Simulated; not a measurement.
SiO2:

```xyz
9
Lattice="4.9166 0.0000 0.0000 -2.4583 4.2579 0.0000 0.0000 0.0000 5.4316" Properties=species:S:1:pos:R:3 pbc="T T T"
Si    2.3049    0.0000    3.6211
Si    1.3058    2.2618    0.0000
Si   -1.1524    1.9961    1.8105
O     3.2409    0.6154    2.4561
O     2.7632    2.4989    0.6455
O     1.3708    1.1435    4.2666
O     0.3049    1.7589    1.1650
O     0.7826    3.6424    4.7861
O    -1.0875    3.1144    2.9756
```

The cell comes from a database or a generator and needn't be the stable form of this composition.

Base run:

| Quantity | Value |
| --- | --- |
| Program | unnamed code |
| Functional | PBE |
| Potentials or basis | built-in PAW earlier set |
| Cutoff | 930 eV (not typed: the program's choice for these potentials) |
| k mesh | 6 × 6 × 5 |
| Occupations | fermi-dirac, width 0.05 eV |
| Spin | no spin polarisation |

Its results: band gap on the k mesh 5.95 eV, indirect (least direct gap 6.26 eV); pressure 5.5 GPa; largest force 0.283 eV/Å.

Problem. The run is repeated on the same cell with these changes: potentials or basis from built-in PAW earlier set to SPMS NC; cutoff from 930 eV (not typed: the program's choice for these potentials) to 1034 eV (not typed: the program's choice for these potentials). What comes out?

Solution. Band gap on the k mesh 5.99 eV, indirect (least direct gap 6.29 eV); pressure 5.0 GPa; largest force 0.241 eV/Å.

Caveats: odd divisions of the mesh miss points on the zone boundary, where band edges often lie, so the gap on the mesh can be too wide.

A k mesh can miss the band edges.

Of two timed runs behind this (PBE single point; inputs of 9 atoms), the shorter took 7.1 s of wall time and the longer 10 s, on 4 threads of Arm Neoverse V2. Launch command: `dft run input.yaml --threads 4 --pin off --max-ram 11264MiB --backend cpu --events-out ev --progress --plain --runs-dir out`. The hosts were shared, so the times are rough. The program was a development build.
